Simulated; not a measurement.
Calculated gradients around a point defect for ZnF2 with sulfur replacing F

Defect: sulfur replacing F, cell charge -1, 36 atoms; a supercell of ZnF2 (rutile type, P4_2/mnm) built from a structure deposited in the COD, with all atoms left at the host's positions.

Space group Pmm2 (No. 25); a = 6.6536, b = 9.4014, c = 6.6536 Å.

```csv
site,Wyckoff,site symmetry,x,y,z
Zn1,1a,mm2,0.0000,0.0000,0.0000
Zn2,2g,m..,0.0000,0.3333,0.0000
Zn4,1c,mm2,0.5000,0.0000,0.5000
Zn5,2h,m..,0.5000,0.3333,0.5000
Zn7,2g,m..,0.0000,0.1667,0.5000
Zn8,1b,mm2,0.0000,0.5000,0.5000
Zn10,2h,m..,0.5000,0.1667,0.0000
Zn11,1d,mm2,0.5000,0.5000,0.0000
S,1a,mm2,0.0000,0.0000,0.3024
F14,2g,m..,0.0000,0.3333,0.3024
F16,1c,mm2,0.5000,0.0000,0.8024
F17,2h,m..,0.5000,0.3333,0.8024
F19,4i,1,0.3024,0.1667,0.5000
F20,2f,.m.,0.3024,0.5000,0.5000
F22,4i,1,0.8024,0.1667,0.0000
F23,2f,.m.,0.8024,0.5000,0.0000
F25,1a,mm2,0.0000,0.0000,0.6976
F26,2g,m..,0.0000,0.3333,0.6976
F28,1c,mm2,0.5000,0.0000,0.1976
F29,2h,m..,0.5000,0.3333,0.1976
```

One atom of each set is listed; the run and its k-mesh use a cell of 36 atoms with edges of 6.65, 6.65, 9.40 Å.

Method: Kohn–Sham DFT, PBE, plane waves and PAW, scalar-relativistic, 420 eV cutoff, Γ-centred 3×3×2 k-points, Fermi–Dirac smearing 0.01 eV, cell charge -1.

C_Q = eQV_zz/h, which is 24.18 MHz for Q = 1 b and V_zz = 10²¹ V/m²; η = (V_xx − V_yy)/V_zz.

Moments used: Q(33S) = -69.40 mb; Q(67Zn) = 122.0 mb. A dash for C_Q marks nuclei without such a moment.

The last gradient column comes from a run on the pure host: its own cell of 6 atoms at the same lattice, PBE, 7×7×11 k-points, atoms as given. Small differences can come from the two k-meshes. Its pressure is 6 GPa.

(1) What gradients do the nuclei at and around the defect feel?

## Answers

(1) The run is not spin-polarised.

```json
{"site": "S", "atoms alike": "1", "distance (Å)": "0.00", "to the next image (Å)": "6.65", "V_zz (10²¹ V/m²)": "-8.86", "η": "0.11", "C_Q (MHz)": "14.9", "V_zz (η) in the pure host": "F -8.99 (0.44)"}
{"site": "Zn1", "atoms alike": "1", "distance (Å)": "2.01", "to the next image (Å)": "4.64", "V_zz (10²¹ V/m²)": "-9.11", "η": "0.20", "C_Q (MHz)": "-26.9", "V_zz (η) in the pure host": "2.17 (0.17)"}
{"site": "Zn7", "atoms alike": "2", "distance (Å)": "2.05", "to the next image (Å)": "5.56", "V_zz (10²¹ V/m²)": "-6.59", "η": "0.51", "C_Q (MHz)": "-19.4", "V_zz (η) in the pure host": "2.17 (0.17)"}
{"site": "F25", "atoms alike": "1", "distance (Å)": "2.63", "to the next image (Å)": "4.02", "V_zz (10²¹ V/m²)": "-7.84", "η": "0.14", "C_Q (MHz)": "–", "V_zz (η) in the pure host": "-8.99 (0.44)"}
{"site": "F19", "atoms alike": "4", "distance (Å)": "2.87", "to the next image (Å)": "5.07", "V_zz (10²¹ V/m²)": "-8.54", "η": "0.25", "C_Q (MHz)": "–", "V_zz (η) in the pure host": "-8.99 (0.44)"}
{"site": "F22", "atoms alike": "4", "distance (Å)": "2.87", "to the next image (Å)": "5.07", "V_zz (10²¹ V/m²)": "-9.03", "η": "0.58", "C_Q (MHz)": "–", "V_zz (η) in the pure host": "-8.99 (0.44)"}
{"site": "F14", "atoms alike": "2", "distance (Å)": "3.13", "to the next image (Å)": "6.27", "V_zz (10²¹ V/m²)": "-8.23", "η": "0.79", "C_Q (MHz)": "–", "V_zz (η) in the pure host": "-8.99 (0.44)"}
{"site": "F28", "atoms alike": "1", "distance (Å)": "3.40", "to the next image (Å)": "3.40", "V_zz (10²¹ V/m²)": "-9.96", "η": "0.34", "C_Q (MHz)": "–", "V_zz (η) in the pure host": "-8.99 (0.44)"}
{"site": "Zn4", "atoms alike": "1", "distance (Å)": "3.58", "to the next image (Å)": "3.58", "V_zz (10²¹ V/m²)": "1.92", "η": "0.09", "C_Q (MHz)": "5.67", "V_zz (η) in the pure host": "2.17 (0.17)"}
{"site": "Zn2", "atoms alike": "2", "distance (Å)": "3.72", "to the next image (Å)": "5.60", "V_zz (10²¹ V/m²)": "2.13", "η": "0.13", "C_Q (MHz)": "6.29", "V_zz (η) in the pure host": "2.17 (0.17)"}
{"site": "F26", "atoms alike": "2", "distance (Å)": "4.09", "to the next image (Å)": "5.10", "V_zz (10²¹ V/m²)": "-8.84", "η": "0.44", "C_Q (MHz)": "–", "V_zz (η) in the pure host": "-8.99 (0.44)"}
{"site": "Zn10", "atoms alike": "2", "distance (Å)": "4.19", "to the next image (Å)": "4.19", "V_zz (10²¹ V/m²)": "2.53", "η": "0.53", "C_Q (MHz)": "7.46", "V_zz (η) in the pure host": "2.17 (0.17)"}
{"site": "F17", "atoms alike": "2", "distance (Å)": "5.65", "to the next image (Å)": "5.65", "V_zz (10²¹ V/m²)": "-8.81", "η": "0.42", "C_Q (MHz)": "–", "V_zz (η) in the pure host": "-8.99 (0.44)"}
{"site": "Zn11", "atoms alike": "1", "distance (Å)": "6.10", "to the next image (Å)": "6.10", "V_zz (10²¹ V/m²)": "2.14", "η": "0.01", "C_Q (MHz)": "6.30", "V_zz (η) in the pure host": "2.17 (0.17)"}
```

The nearest sites are listed, then the nearest (where missing) and the farthest of each element: 14 of 20 sites, with |V_zz| up to 8.99 on the others.

Against the pure host, among the host's own atoms, the gradient tensor moves most on Zn1 at 2.01 Å, by 7.85 along its most changed direction (V_zz from 2.17 to -9.11, now along another axis); on Zn11, the farthest listed (6.10 Å), it moves by 0.19. On Zn1 and Zn7 the largest value lies along another axis than in the host, so the two V_zz can't be compared directly.

The impurity has 3 Zn at 2.01–2.05 Å.

The defect repeats with the cell of 36 atoms, so it feels its images. F28, Zn4, Zn10, F17 and Zn11 lie about as near to a second image as to the first, so V_zz and η there (zeros too) aren't those beside a lone defect. A uniform background compensates the cell's charge. The cell keeps the host's lattice, and with the defect in it the PBE pressure is 12 GPa (in a charged cell this depends on the convention for the mean potential). The neighbours have not yet relaxed around the defect (largest force 2.7 eV/Å), and relaxing can change the values around it severalfold.

Timing: of two timed runs behind this (inputs of 6 to 36 atoms), the shorter needed 9 s of wall time and the longer 67 s, on one thread of Arm Neoverse V2 or Intel Xeon 6975P-C (Granite Rapids). Launch command: `dft run input.yaml --threads 1 --pin off --max-ram 3072MiB --backend cpu --events-out ev --progress --plain --runs-dir out`. The machines were shared, and the program was a development build.
